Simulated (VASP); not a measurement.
Set up this calculation in VASP 6.6.1, as the native input.

| Item | Value |
| --- | --- |
| Task | relaxation of cell and atoms |
| Functional | r2SCAN |
| Potentials or basis | VASP PAW PBE potentials, release 64 (Si, Ru_pv) |
| Cutoff | 600 eV |
| k mesh | 14 × 14 × 14 |
| Occupations | gaussian, width 0.1 eV |
| Spin | no spin polarisation |
| Target pressure | 5 GPa |
| Dipole correction | no |
| Further INCAR settings | ALGO = Normal; EDIFF = 1e-06; IBRION = 2; EDIFFG = -0.008; NSW = 70; ISIF = 3 |
| Target pressure | 5 GPa |

SiRu:

```
Si Ru
1.0
     2.89632    0.00000    0.00000
     0.00000    2.89632    0.00000
     0.00000    0.00000    2.89632
Si Ru
1 1
Direct
  0.50000 0.50000 0.50000
  0.00000 0.00000 0.00000
```

The cell comes from a database or a generator and needn't be the stable form of this composition.

These files were run (other wordings do the same):

POSCAR

```
SiRu
1.0
    2.8963197418      0.0000000000      0.0000000000
    0.0000000000      2.8963197418      0.0000000000
    0.0000000000      0.0000000000      2.8963197418
Si Ru
1 1
Direct
    0.5000000000      0.5000000000      0.5000000000
    0.0000000000      0.0000000000      0.0000000000
```

INCAR.step1

```
PREC = Accurate ; ENCUT = 600
ISMEAR = 0 ; SIGMA = 0.1
LREAL = False ; LASPH = True
NELM = 100 ; GGA = PE
ALGO = Normal ; EDIFF = 1E-4
LWAVE = True ; LCHARG = False
```

INCAR.step2

```
PREC = Accurate ; ENCUT = 600
EDIFF = 1E-6 ; ISMEAR = 0
SIGMA = 0.1 ; LREAL = False
LASPH = True ; NELM = 100
ALGO = Normal ; ISIF = 3
LWAVE = False ; LCHARG = False
METAGGA = R2SCAN ; LMIXTAU = True
IBRION = 2 ; NSW = 70
EDIFFG = -0.008 ; PSTRESS = 50.0
ISTART = 1
```

KPOINTS

```
Automatic mesh
0
Gamma
  14 14 14
```

Potentials or basis: VASP PAW PBE potentials, release 64 (Si, Ru_pv).

Command:

```bash
$ cat potpaw_PBE.64/Si/POTCAR potpaw_PBE.64/Ru_pv/POTCAR > POTCAR
$ cp INCAR.step1 INCAR
$ mpirun -np 1 vasp_std > vasp.out
$ cp INCAR.step2 INCAR
$ mpirun -np 1 vasp_std > vasp.out
```

Results of the run:

```
Relaxed volume                                         : 12.19 Å³/atom
Relaxed cell                                           : a = 2.899 Å, b = 2.899 Å, c = 2.899 Å, α = 90.00°, β = 90.00°, γ = 90.00°
Space group after relaxing (to 0.05 Å)                 : Pm-3m (No. 221)
Energy change on relaxing (the enthalpy is what falls) : -1.3 meV/atom
Ionic steps                                            : 3
Pressure after relaxing                                : 5.0 GPa
Band gap on the k mesh                                 : none (metal or under the smearing width)
```

Caveat: the cell is relaxed towards a set pressure, so the enthalpy falls and the energy may rise; the PAW data sets were made with another functional, which shifts forces and pressure a little.

Run time: 2.9 min on 1 thread of AMD EPYC 9R45 (Zen 5), with other jobs on the host, peak memory 0.15 GiB.
